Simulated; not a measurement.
# K2Ca2C3O9: do the settings matter for the field gradients?

Cell: a refined structure from the COD, taken as it stands.

```cif
data_K2Ca2C3O9
_symmetry_space_group_name_H-M 'R3:H'
_symmetry_Int_Tables_number 146
_cell_length_a 13.0100
_cell_length_b 13.0100
_cell_length_c 8.6150
_cell_angle_alpha 90.000
_cell_angle_beta 90.000
_cell_angle_gamma 120.000
loop_
_atom_site_label
_atom_site_type_symbol
_atom_site_symmetry_multiplicity
_atom_site_Wyckoff_symbol
_atom_site_fract_x
_atom_site_fract_y
_atom_site_fract_z
K1 K 3 a 0.0000 0.0000 0.8722
K2 K 9 b 0.2501 0.8961 0.4504
Ca5 Ca 3 a 0.0000 0.0000 0.4455
Ca6 Ca 9 b 0.9350 0.7254 0.2352
C9 C 9 b 0.8045 0.9958 0.6110
C12 C 9 b 0.4742 0.1921 0.4604
O15 O 9 b 0.7269 0.0010 0.6979
O18 O 9 b 0.0828 0.1628 0.6367
O21 O 9 b 0.9298 0.7809 0.4985
O24 O 9 b 0.6292 0.5369 0.4290
O27 O 9 b 0.4564 0.2532 0.3582
O30 O 9 b 0.0962 0.9354 0.2628
```

One atom of each set is listed; the run and its k-mesh use a cell of 32 atoms with edges of 8.04, 8.04, 8.04 Å.

Reference run. The numbers come from a DFT calculation (PBE, plane waves and PAW, scalar-relativistic, 420 eV cutoff, Γ-centred 3×3×3 k-points, Fermi–Dirac smearing 0.02 eV).

**Question.** The input is changed as follows: `hamiltonian.xc`: pbe → pbesol; `scf.n_extra_bands`: not typed → 16. What happens to V_zz (10²¹ V/m²) and η?

**Answer.** 

```tsv
site	V_zz reference	η reference	V_zz changed	η changed
K1	-0.54	0.00	-0.46	0.00
K2	-1.74	0.64	-1.66	0.64
Ca5	-0.019	0.00	-0.025	0.00
Ca6	1.73	0.95	1.68	0.96
C9	2.54	0.15	2.54	0.15
C12	2.69	0.06	2.68	0.06
O15	11.31	0.93	11.01	0.94
O18	-11.59	0.88	-11.34	0.86
O21	11.61	0.96	11.25	0.97
O24	-11.10	0.90	-10.88	0.89
O27	11.27	0.92	10.94	0.93
O30	11.12	0.96	10.81	0.97
```

The largest change of V_zz is on O21, from 11.61 to 11.25. In per cent, |V_zz| changes by -14 to -5 on K, -2 on Ca, 0 on C, -3 to -2 on O (all sites that start above 0.5). SCF iterations: 8 and 8.

On the reference run: The calculated pressure of 5 GPa (PBE) comes partly from the unrelaxed atoms: it is 2.3 GPa once they are relaxed in the same cell. The largest force is 1.9 eV/Å, so the atoms aren't at the calculated equilibrium and relaxing them would move these values.

Run times: 3 timed runs behind this (inputs of 32 atoms) took 56 s to 3.8 min of wall time each, on one thread of Arm Neoverse V2. Launch command: `dft run input.yaml --threads 1 --pin off --max-ram 3072MiB --backend cpu --events-out ev --progress --plain --runs-dir out`. The hosts were shared with other jobs. The program was a development build.
